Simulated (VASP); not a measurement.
Crystal: LaP.

```xyz
2
Lattice="0.0000 3.0125 3.0125 3.0125 0.0000 3.0125 3.0125 3.0125 0.0000" Properties=species:S:1:pos:R:3 pbc="T T T"
La    0.0000    0.0000    0.0000
P     3.0125    3.0125    3.0125
```

| Quantity | Value |
| --- | --- |
| Program | VASP 6.6.1 |
| Task | relaxation of cell and atoms |
| Functional | r2SCAN |
| Potentials or basis | VASP PAW PBE potentials, release 64 (La, P) |
| Cutoff | 600 eV |
| k mesh | 8 × 8 × 8 |
| Occupations | fermi-dirac, width 0.05 eV |
| Spin | no spin polarisation |

At the start: pressure 1.6 GPa; volume 27.34 Å³/atom.

Q: Where does the relaxation end?

A: Over 3 steps the energy falls by 2.9 meV/atom and the volume is 27.91 Å³/atom (+2.1 %); space group Fm-3m (No. 225, to 0.05 Å).

The path:
| step | energy change (eV) | largest force (eV/Å) | pressure (GPa) | volume (Å³) |
| --- | --- | --- | --- | --- |
| 1 | 0.0000 | 0.0000 | 1.65 | 54.68 |
| 2 | -0.0006 | 0.0000 | -1.45 | 56.93 |
| 3 | -0.0058 | 0.0000 | 0.00 | 55.82 |

Final structure:
```yaml
crystal:
  lattice:
    - [0.00000, 3.03337, 3.03337]
    - [3.03337, 0.00000, 3.03337]
    - [3.03337, 3.03337, 0.00000]
  atoms:
    - { symbol: La, position: [0.00000, 0.00000, 0.00000] }
    - { symbol: P, position: [0.50000, 0.50000, 0.50000] }
```

Caveat: the PAW data sets were made with another functional, which shifts forces and pressure a little.

The r2SCAN cell relaxation behind this (2 atoms in its input) needed 7.5 min on one MPI rank of Intel Xeon Platinum 8259CL (Skylake/Cascade Lake). Launch command: `mpirun -np 1 vasp_std > vasp.out`. The host was shared, so the time is rough.
